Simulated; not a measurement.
# H4OF2: what a change does to the field gradients

Base: an entry of the Crystallography Open Database (COD), its atoms then relaxed with PBE in this cell.

```yaml
crystal:
  lattice:
    - [3.47100, 0.00000, 0.00000]
    - [0.00000, 6.00900, 0.00000]
    - [-1.34625, 0.00000, 11.29002]
  atoms:
    - { symbol: H, position: [0.07893, 0.35106, 0.38510] }
    - { symbol: H, position: [0.92107, 0.85106, 0.11490] }
    - { symbol: H, position: [0.92107, 0.64894, 0.61490] }
    - { symbol: H, position: [0.07893, 0.14894, 0.88510] }
    - { symbol: H, position: [0.26691, 0.30588, 0.05554] }
    - { symbol: H, position: [0.73309, 0.80588, 0.44446] }
    - { symbol: H, position: [0.73309, 0.69412, 0.94446] }
    - { symbol: H, position: [0.26691, 0.19412, 0.55554] }
    - { symbol: H, position: [0.33227, 0.39700, 0.19721] }
    - { symbol: H, position: [0.66773, 0.89700, 0.30279] }
    - { symbol: H, position: [0.66773, 0.60300, 0.80279] }
    - { symbol: H, position: [0.33227, 0.10300, 0.69721] }
    - { symbol: H, position: [0.59686, 0.18446, 0.15427] }
    - { symbol: H, position: [0.40314, 0.68446, 0.34573] }
    - { symbol: H, position: [0.40314, 0.81554, 0.84573] }
    - { symbol: H, position: [0.59686, 0.31554, 0.65427] }
    - { symbol: O, position: [0.46181, 0.33239, 0.12782] }
    - { symbol: O, position: [0.53819, 0.83239, 0.37218] }
    - { symbol: O, position: [0.53819, 0.66761, 0.87218] }
    - { symbol: O, position: [0.46181, 0.16761, 0.62782] }
    - { symbol: F, position: [0.19508, 0.48679, 0.30382] }
    - { symbol: F, position: [0.80492, 0.98679, 0.19618] }
    - { symbol: F, position: [0.80492, 0.51321, 0.69618] }
    - { symbol: F, position: [0.19508, 0.01321, 0.80382] }
    - { symbol: F, position: [0.97743, 0.25075, 0.44736] }
    - { symbol: F, position: [0.02257, 0.75075, 0.05264] }
    - { symbol: F, position: [0.02257, 0.74925, 0.55264] }
    - { symbol: F, position: [0.97743, 0.24925, 0.94736] }
```

Sites (sets of like atoms) are named by element and the number of their first atom in this list.

The numbers come from a DFT calculation (PBE, plane waves and PAW, scalar-relativistic, 420 eV cutoff, Γ-centred 6×4×2 k-points, Fermi–Dirac smearing 0.02 eV).

Problem. Variant: z stretched by 4 %, ions relaxed. What happens to the gradients (10²¹ V/m²)?

Solution. 

| site | atoms | V_zz base | η base | V_zz variant | η variant |
| --- | --- | --- | --- | --- | --- |
| H1 | 1, 2, 3, 4 | 1.74 | 0.04 | 1.79 | 0.04 |
| H5 | 5, 6, 7, 8 | 2.44 | 0.15 | 2.47 | 0.15 |
| H9 | 9, 10, 11, 12 | 2.04 | 0.15 | 2.06 | 0.15 |
| H13 | 13, 14, 15, 16 | 1.94 | 0.19 | 1.87 | 0.20 |
| O | 17, 18, 19, 20 | -12.96 | 0.10 | -13.10 | 0.13 |
| F21 | 21, 22, 23, 24 | -7.23 | 0.47 | -7.39 | 0.42 |
| F25 | 25, 26, 27, 28 | 15.83 | 0.30 | 16.26 | 0.28 |

The largest change of V_zz is on F25, from 15.83 to 16.26. In per cent, |V_zz| changes by -4 to +3 on H, +1 on O, +2 to +3 on F (all sites that start above 0.5).

Of two timed runs behind this (inputs of 28 atoms), the shorter took 2.4 min of wall time and the longer 3.8 min, on one thread of Arm Neoverse V1. Launch command: `dft run input.yaml --threads 1 --pin off --max-ram 3072MiB --backend cpu --events-out ev --progress --plain --runs-dir out`. The hosts were shared, so the times are rough. The program was a development build.
